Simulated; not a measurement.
# Au2S: do energies and stresses tell the same story?

These are results of DFT PBEsol, scalar-relativistic, plane waves, PAW, not measurements.

Cutoff 420 eV; k points 6×6×6 on the computed 6-atom cell (Γ-centred); Gaussian smearing, width 0.02 eV; no spin polarisation.

Relaxed cell: Pn-3m, a = 5.237 Å, b = 5.237 Å, c = 5.237 Å, α = 90.00°, β = 90.00°, γ = 90.00°, 6 atoms in the primitive cell. Whether it is the stable form of this composition wasn't checked.

Energies at zero smearing and pressures from the stress tensor, at volumes with shape and atoms relaxed:
```csv
V (Å³/atom),E − E(first) (meV/atom),P (GPa)
22.499,0.00,5.93
23.218,-19.08,2.69
23.936,-24.89,-0.01
24.654,-19.67,-2.25
25.372,-5.30,-4.10
```

Question: Check P = −dE/dV between neighbouring volumes, and get the bulk modulus from the pressures alone.

Answer: With 1 eV/Å³ = 160.2 GPa:
```csv
middle V (Å³/atom),−ΔE/ΔV (GPa),mean P (GPa)
22.859,4.257,4.307
23.577,1.296,1.337
24.295,-1.165,-1.130
25.013,-3.206,-3.177
```

The two differ by 0.05 GPa at most. The mean of two end pressures misses the average over a step by about ΔV² P″/12, up to 0.05 GPa here; with that taken off 0.00 GPa remains. Around V = 23.936 Å³/atom, the two neighbours give B = −V ΔP/ΔV = 23.936 × 4.93 / 1.436 = 82.2 GPa, against B0 = 81.8 GPa from the Birch–Murnaghan fit of the energies.

Spin–orbit coupling is left out, which can shift energies with elements as heavy as these.

Cost: 6 runs of about 2.3 core-minutes in all, on Arm Neoverse V2 (shared hosts).